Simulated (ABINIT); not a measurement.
Crystal: CoPd.

```xyz
2
Lattice="1.3459 0.7771 4.2939 -1.3459 0.7771 4.2939 0.0000 -1.5541 4.2939" Properties=species:S:1:pos:R:3 pbc="T T T"
Pd    0.0000    0.0000    6.4409
Co    0.0000    0.0000    0.0000
```

The cell comes from a database or a generator and needn't be the stable form of this composition.

| Item | Value |
| --- | --- |
| Program | ABINIT 10.8.3 (patched build) |
| Task | relaxation of cell and atoms |
| Functional | PBEsol |
| Potentials or basis | JTH PAW PBE v2.0 |
| Cutoff | 707 eV |
| k mesh | 7 × 7 × 7 |
| Occupations | fermi-dirac, width 0.05 eV |
| Spin | collinear spin, ferromagnetic start |
| Starting moments | [0.0, 2.0] μB |

At the start: pressure -10.3 GPa; volume 13.47 Å³/atom.

Problem. How do energy, volume and symmetry change on relaxing?

Solution. Over 7 steps the energy falls by 26.1 meV/atom and the volume is 12.74 Å³/atom (-5.4 %); space group R-3m (No. 166, to 0.05 Å); moment 1.99 μB per cell.

Step by step:
```tsv
step	energy change (eV)	largest force (eV/Å)	pressure (GPa)	volume (Å³)
1	0.0000	0.0000	-10.31	26.95
2	-0.0413	0.0000	-4.87	26.10
3	-0.0518	0.0000	0.64	25.40
4	-0.0520	0.0000	0.06	25.47
5	-0.0521	0.0000	-0.07	25.48
6	-0.0522	0.0000	-0.06	25.48
7	-0.0522	0.0000	-0.01	25.48
```

Final structure:
```
Pd Co
1.0
     1.31617    0.75989    4.24594
    -1.31617    0.75989    4.24594
     0.00000   -1.51978    4.24594
Pd Co
1 1
Direct
  0.50000 0.50000 0.50000
  0.00000 0.00000 0.00000
```

Caveat: the k mesh is coarse (spacing up to 0.39 Å⁻¹), so the values aren't converged; the PAW data sets were made with another functional, which shifts forces and pressure a little; the atomic spheres overlap.

Run time: the PBEsol cell relaxation behind this (2 atoms in its input) took 9.2 min of wall time on 4 MPI ranks of Intel Xeon 6975P-C (Granite Rapids). Launch command: `mpirun --bind-to none -np 4 abinit run.abi > log 2>&1`. The host was shared with other jobs.
